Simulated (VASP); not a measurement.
Crystal: ZrBrN.

```
Zr Br N
1.0
     3.61974    0.00000    0.00000
     0.00000    4.11929    0.00000
     0.00000    0.00000    9.02239
Zr Br N
2 2 2
Cartesian
  1.8099 0.0000 8.1381
  0.0000 2.0596 0.8842
  1.8099 2.0596 2.9761
  0.0000 0.0000 6.0463
  1.8099 2.0596 8.7471
  0.0000 0.0000 0.2753
```

The cell is a database's computed one.

```yaml
Program: VASP 6.6.1
Task: relaxation of cell and atoms
Functional: LDA
Potentials_or_basis: VASP PAW LDA potentials, release 64 (Zr_sv, Br, N)
Cutoff: 600 eV
k_mesh: 6 × 6 × 4
Occupations: gaussian, width 0.02 eV
Spin: no spin polarisation
```

At the start: pressure -4.2 GPa; volume 22.42 Å³/atom.

Question: How do energy, volume and symmetry change on relaxing?

Answer: Over 32 steps the energy falls by 16.7 meV/atom and the volume is 20.45 Å³/atom (-8.8 %); space group Pmmn (No. 59, to 0.05 Å).

The path:
| step | energy change (eV) | largest force (eV/Å) | pressure (GPa) | volume (Å³) |
| --- | --- | --- | --- | --- |
| 1 | 0.0000 | 0.3070 | -4.22 | 134.53 |
| 2 | 0.0732 | 1.0773 | 6.71 | 123.35 |
| 3 | -0.0707 | 0.2186 | -0.19 | 129.76 |
| 4 | -0.0707 | 0.2296 | -0.11 | 129.67 |
| 5 | -0.0736 | 0.1319 | -0.03 | 129.18 |
| 6 | -0.0736 | 0.1371 | -0.03 | 129.16 |
| 7 | -0.0753 | 0.1119 | -0.07 | 128.91 |
| 8 | -0.0762 | 0.0787 | -0.12 | 128.55 |
| 9 | -0.0772 | 0.0779 | -0.09 | 128.36 |
| 10 | -0.0802 | 0.0752 | 0.00 | 127.78 |
| 11 | -0.0850 | 0.0693 | 0.22 | 126.62 |
| 12 | -0.0902 | 0.0750 | 0.72 | 124.31 |
| 13 | -0.0920 | 0.0575 | 0.53 | 124.23 |
| 14 | -0.0953 | 0.0709 | -0.01 | 123.99 |
| 15 | -0.0925 | 0.2225 | -1.05 | 123.48 |
| 16 | -0.0958 | 0.0954 | -0.29 | 123.85 |
| 17 | -0.0969 | 0.0731 | -0.27 | 123.61 |
| 18 | -0.0988 | 0.0614 | -0.15 | 122.89 |
| 19 | -0.0990 | 0.0571 | -0.12 | 122.66 |
| 20 | -0.0992 | 0.0454 | -0.01 | 122.56 |
| 21 | -0.0993 | 0.0283 | 0.19 | 122.40 |
| 22 | -0.0995 | 0.0262 | 0.16 | 122.44 |
| 23 | -0.0998 | 0.0485 | 0.05 | 122.57 |
| 24 | -0.0999 | 0.0185 | 0.03 | 122.63 |
| 25 | -0.0999 | 0.0170 | 0.00 | 122.69 |
| 26 | -0.0999 | 0.0174 | -0.02 | 122.68 |
| 27 | -0.0999 | 0.0181 | -0.01 | 122.66 |
| 28 | -0.0999 | 0.0176 | 0.00 | 122.67 |
| 29 | -0.0999 | 0.0172 | 0.01 | 122.67 |
| 30 | -0.0999 | 0.0170 | 0.00 | 122.68 |
| 31 | -0.1000 | 0.0105 | -0.01 | 122.69 |
| 32 | -0.1000 | 0.0050 | -0.01 | 122.71 |

Final structure:
```cif
data_structure
_symmetry_space_group_name_H-M 'P 1'
_symmetry_Int_Tables_number 1
_cell_length_a 3.5658
_cell_length_b 4.0727
_cell_length_c 8.4500
_cell_angle_alpha 90.000
_cell_angle_beta 90.000
_cell_angle_gamma 90.000
_cell_volume 122.71
loop_
_atom_site_label
_atom_site_type_symbol
_atom_site_fract_x
_atom_site_fract_y
_atom_site_fract_z
_atom_site_occupancy
Zr1 Zr 0.50000 0.00000 0.89646 1
Zr2 Zr 0.00000 0.50000 0.10354 1
Br1 Br 0.50000 0.50000 0.34742 1
Br2 Br 0.00000 0.00000 0.65258 1
N1 N 0.50000 0.50000 0.96694 1
N2 N 0.00000 0.00000 0.03306 1
```

The LDA cell relaxation behind this (6 atoms in its input) took 11 min on 2 MPI ranks of Intel Xeon 6975P-C (Granite Rapids). Launch command: `mpirun -np 2 vasp_std > vasp.out`. The host was shared with other jobs, which can slow a run.
